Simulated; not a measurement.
A crystal relaxed with r2SCAN has space group Pnnm (No. 58) and a = 6.723 Å, b = 15.664 Å, c = 4.086 Å.

```
atom  site       x       y       z
  Xx    4g  0.2715  0.8444  0.0000
  Xx    4g  0.7197  0.9350  0.5000
   S    4g  0.2107  0.7015  0.5000
   S    2a  0.0000  0.0000  0.0000
   N    4g  0.8731  0.5831  0.0000
```

r2SCAN gives an indirect gap of 1.42 eV, from U to Γ; the least direct gap is 1.98 eV at Γ. With HSE06 the valence top lies at U and the conduction bottom at Γ, 1.95 eV higher; the smallest vertical gap, at Γ–Z (0.10 of the way from Γ), is 2.53 eV. Meshes: r2SCAN 4×2×6, HSE06 2×2×4. r2SCAN's ε∞ is 6.2, 6.5 and 6.3 along x, y and z.

Task: Which element is Xx?
A. Y
B. Lu
C. Sc
D. La

Result: D. Xx is La: La4N2S3 (Pnnm) from a database of computed structures. La is surrounded by 2 N at 2.43 Å and 4 S at 3.04–3.06 Å; La is surrounded by 2 N at 2.35–2.40 Å and 4 S at 2.96 Å; S is surrounded by 5 La at 2.96–3.06 Å; S is surrounded by 6 La at 2.96–3.04 Å; N is surrounded by 4 La at 2.35–2.43 Å.

Spin-unpolarised throughout; all numbers are computed.

Spin-orbit coupling is left out.

The meshes of the hybrids are coarse, so their gaps aren't converged to the digits shown.

For a response run the program warns that the ground state's bands aren't all converged, so ε∞ carries an extra error.

Timing: 7 timed runs behind this (inputs of 18 atoms) took 5.2 s to 2.5 min of wall time each (median 18 s), on one NVIDIA H100 GPU, with 4 threads of AMD EPYC 7R13 (Zen 3). Of these: r2SCAN single point, 7.2 s; r2SCAN relaxation, 18 s; HSE06 single point, 2.4 min. Each time covers all that its run computed. The hosts were shared, so the times are rough. The program was a development build.
